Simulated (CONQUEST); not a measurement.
# CuTe under changes of volume

One of the cells (22.451 Å³/atom); the others are scaled copies at fixed shape and fractional positions:

```
Te Cu
1.0
     3.15500    0.00000    0.00000
     0.00000    4.09200    0.00000
     0.00000    0.00000    6.95600
Te Cu
2 2
Cartesian
  1.5775 2.0460 5.4166
  0.0000 0.0000 1.5394
  1.5775 0.0000 3.8070
  0.0000 2.0460 3.1490
```

```yaml
Program: CONQUEST 1.3
Functional: PBEsol
Potentials_or_basis: PseudoDojo NC PBEsol, DZP, grid of 36 × 48 × 80 points
k_mesh: 8 × 7 × 4
Occupations: fermi-dirac, width 0.05 eV
Spin: no spin polarisation
```

```tsv
volume (Å³/atom)	energy over the lowest point (meV/atom)	pressure (GPa)	largest force (eV/Å)
21.104	12.40	4.2	0.722
21.553	3.46	2.3	0.494
22.002	0.00	0.3	0.284
22.451	?	?	?
22.900	5.62	-2.3	0.082
23.349	13.88	-3.6	0.247
23.798	25.53	-4.6	0.393
```

**Question.** What does the run at 22.451 Å³/atom give?

**Answer.** Energy over the lowest point 1.01 meV/atom; pressure -1.0 GPa; largest force 0.088 eV/Å.

Worked out: A Birch-Murnaghan fit of order 3 (a polynomial in V^(-2/3)) to the other rows has its minimum at 22.14 Å³/atom with B0 = V·E''(V) = 77 GPa and B' = 5.0 at fixed shape and positions, which overstates the stiffness. It gives 0.74 meV/atom at 22.451 Å³/atom, against the run's 1.01, and -dE/dV = -1.0 GPa, against -1.0.

Energies are extrapolated to zero smearing.

Caveats: this functional lacks dispersion, which binds the layers, so the pressure and a relaxed spacing across them are unreliable; the basis of atomic orbitals isn't converged, which shifts pressures, moduli and gaps.

Run times: 7 timed runs behind this (PBEsol equation of state) took 2.2 to 3.1 min of wall time each (median 2.4 min), on one thread of Intel Xeon Platinum 8259CL (Skylake/Cascade Lake). Launch command: `OMP_NUM_THREADS=1 Conquest`. The hosts were shared with other jobs, which can slow a run.
